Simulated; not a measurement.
**BPPbO₅: Quadrupolar parameters**

The cell is a Materials Project structure (computed, not necessarily an observed phase).

Space group P3_121 (No. 152); a = 7.0142, c = 6.9386 Å, γ = 120.00°.

| site | Wyckoff | site symmetry | x | y | z |
| --- | --- | --- | --- | --- | --- |
| B | 3a | .2. | 0.0981 | 0.0981 | 0.0000 |
| P | 3b | .2. | 0.6000 | 0.6000 | 0.5000 |
| Pb | 3a | .2. | 0.6105 | 0.6105 | 0.0000 |
| O10 | 6c | 1 | 0.8610 | 0.4426 | 0.0245 |
| O13 | 3b | .2. | 0.9574 | 0.0000 | 0.8333 |
| O16 | 6c | 1 | 0.3315 | 0.1458 | 0.9620 |

One atom of each set is listed.

Level of theory: DFT, r2SCAN, plane waves and PAW, scalar-relativistic, 500 eV cutoff, Γ-centred 4×4×4 k-points, Fermi–Dirac smearing 0.02 eV.

Conventions: |V_zz| ≥ |V_yy| ≥ |V_xx|, η = (V_xx − V_yy)/V_zz, C_Q = eQV_zz/h.

10B: I = 3, Q = 84.59 mb; O-17: I = 5/2, Q = -25.58 mb. Quadrupole moments are those of Pyykkö's year-2017 table.

(1) Give the quadrupolar parameters of the distinct sites.

Results:

(1) 

```csv
site,atoms,first shell,V_zz (10²¹ V/m²),η,C_Q (MHz)
B,3,4 O at 1.45–1.52 Å,-0.78,0.85,-1.60
P,3,4 O at 1.52–1.60 Å,5.24,0.88,–
Pb,3,10 O at 2.56–2.87 Å,-13.77,0.17,–
O10,6,1 P at 1.52 Å; also 2 Pb at 2.56–2.76 Å,8.85,0.23,-5.47
O13,3,"2 B at 1.45 Å, angle 127°; also 2 Pb at 2.84 Å",9.62,0.45,-5.95
O16,6,"1 B at 1.52 Å, 1 P at 1.60 Å, angle 126°; also 2 Pb at 2.85–2.87 Å",10.81,0.60,-6.69
```

At O13 and O16 V_zz runs parallel to the line that joins its two neighbours (within 7°) in each case. At O10 V_zz points along its bond to P (within 4°).

P, Pb have no stable isotope with a ground-state quadrupole moment in the table, so no C_Q is given.

At this cell the principal stresses reach 5 GPa in size with r2SCAN, which can matter for small gradients. The largest force is 0.5 eV/Å, so the atoms aren't at the calculated equilibrium and relaxing them would move these values. Spin–orbit coupling is left out, which by the program's warning shifts gradients at and beside Pb by some per cent, and by up to a factor of two.

Hardware: 1 thread of Intel Xeon Platinum 8488C (Sapphire Rapids) (x86_64; 2 cores open to the job, memory cap 2.5 GiB, no GPU), a shared host with a load of 0.7 a core. Wall time 83 s, CPU time 83 s, peak memory 1.3 GiB.
